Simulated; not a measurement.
**Point defect: Cr on a Ti site in TiO₂**

These are results of DFT PBE+U, scalar-relativistic, plane waves, PAW, not measurements. Settings: 420 eV cutoff, 2×2×2 k-mesh, Gaussian smearing of 0.01 eV, collinear spin, U_eff Cr 3.7 eV, Ti 4.0 eV on d shells.

Host crystal, relaxed:

```yaml
crystal:
  lattice:
    - [4.64035, 0.00000, 0.00000]
    - [0.00000, 4.64035, 0.00000]
    - [0.00000, 0.00000, 3.00611]
  atoms:
    - { symbol: Ti, position: [0.50000, 0.50000, 0.00000] }
    - { symbol: Ti, position: [0.00000, 0.00000, 0.50000] }
    - { symbol: O, position: [0.69435, 0.69435, 0.50000] }
    - { symbol: O, position: [0.80565, 0.19435, 0.00000] }
    - { symbol: O, position: [0.19435, 0.80565, 0.00000] }
    - { symbol: O, position: [0.30565, 0.30565, 0.50000] }
```

Supercell of 24 atoms, rows in host cell vectors: 1 -1 0; 1 1 0; -1 0 2. Atoms relax at the host's cell from a start displaced at random by 0.05 Å near the defect, so other minima may exist. The cell is small, so energies carry finite-size errors of tenths of an eV. The host's Kohn–Sham gap is 2.26 eV.

With moments and this functional the run may sit in a state above the lowest one.

Defect: Cr on a Ti site at (0.500, 0.500, 0.000) of the host cell.

Does the neutral defect carry a moment, and how do its surroundings relax?

It changes the cell's moment by 2.00 μB. The nearest neighbours before are 4 O at 1.97 Å, 2 O at 2.01 Å; after relaxation the atoms near the site are 2 O at 1.90 Å, 1 O at 1.98 Å, 1 O at 1.99 Å, 2 O at 2.00 Å, 2 Ti at 2.99 Å; the largest move is 0.07 Å.

Cost: 2 runs of about 14 core-minutes in all, on Arm Neoverse V1 (shared hosts).